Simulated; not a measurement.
# CuO (Tenorite) under changes of volume

One of the cells (10.135 Å³/atom); the others are scaled copies at fixed shape and fractional positions:

```
Cu O
1.0
     2.34185   -1.71130    0.00000
     2.34185    1.71130    0.00000
    -0.85003    0.00000    5.05787
Cu O
2 2
Direct
  0.50000 0.00000 0.50000
  0.00000 0.50000 0.00000
  0.41840 0.58160 0.75000
  0.58160 0.41840 0.25000
```

```yaml
Program: an electronic-structure code
Functional: LDA
Potentials_or_basis: all-electron LAPW, scalar-relativistic
Cutoff: 406 eV (chosen from the basis error)
Basis_error_allowed: 0.002 eV/atom
k_mesh: 10 × 10 × 5
Occupations: fermi-dirac, width 0.05 eV
Spin: no spin polarisation
```

```tsv
volume (Å³/atom)	energy over the lowest point (meV/atom)	pressure (GPa)	largest force (eV/Å)
9.527	0.01	2.3	0.261
9.730	0.00	-2.1	0.335
9.932	5.22	-6.0	0.403
10.135	15.09	-9.5	0.464
10.338	29.04	-12.5	0.521
10.540	46.68	-15.2	0.573
10.743	?	?	?
```

**Question.** What does the run at 10.743 Å³/atom give?

**Answer.** Energy over the lowest point 67.57 meV/atom; pressure -17.7 GPa; largest force 0.620 eV/Å.

Worked out: A Birch-Murnaghan fit of order 3 (a polynomial in V^(-2/3)) to the other rows has its minimum at 9.63 Å³/atom with B0 = V·E''(V) = 207 GPa and B' = 4.5 at fixed shape and positions, which overstates the stiffness. It gives 67.65 meV/atom at 10.743 Å³/atom, against the run's 67.57, and -dE/dV = -17.8 GPa, against -17.7.

Energies are extrapolated to zero smearing.

Caveats: the run has no spin polarisation.

Run times: 7 timed runs behind this (LDA single point; inputs of 4 atoms) took 21 to 29 s of wall time each (median 22 s), on 2 threads of Intel Xeon 6975P-C (Granite Rapids). Launch command: `dft run input.yaml --threads 2 --pin off --max-ram 8192MiB --backend cpu --events-out ev --progress --plain --runs-dir out`. The hosts were shared, so the times are rough. The program was a development build.
